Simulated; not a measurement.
LaSe, DFT, PBEsol, PAW with the program's default frozen-core files, scalar-relativistic, run on 1 thread of Arm Neoverse V1 on a shared host.

The cell is COD entry 1537354, as deposited and not checked against the literature; nothing was relaxed. The listed cell was then made from it by scaling, straining or moving an atom.

Command: `dft run input.yaml --threads 1 --pin off --max-ram 3072MiB --backend cpu --events-out ev --progress --plain --runs-dir out`

```yaml
crystal:
  lattice:
    - [0.0, 3.0637940372, 3.0637940372]
    - [3.0637940372, 0.0, 3.0637940372]
    - [3.0637940372, 3.0637940372, 0.0]
  atoms:
    - { symbol: La, position: [0.0, 0.0, 0.0] }
    - { symbol: Se, position: [0.5, 0.5, 0.5] }
kpoints:
  mp_grid: { grid: [7, 7, 7] }
scf:
  occupations: { method: fermi_dirac, width: 0.02 }
hamiltonian:
  xc: pbesol
  pseudopotentials: { kind: paw }
output:
  forces: true
  stress: true
  eigenvalues: true
  efg: { contact_densities: true }
```

Problem. How large is the problem that the program sets up?

Solution. 20 irreducible k-points, 1139 plane waves at Γ, 18 bands.

Problem. Estimate the wall time and the peak memory.

Solution. 4 s of wall time for 7 SCF iterations, with a peak of 0.4 GiB. Times on shared machines scatter by tens of per cent.

Problem. And the same cell and mesh by all-electron PAW (datasets made for this crystal), asked for forces, stress, eigenvalues, efg, on the same hardware?

Solution. 6.6 s, peak memory 0.48 GiB.
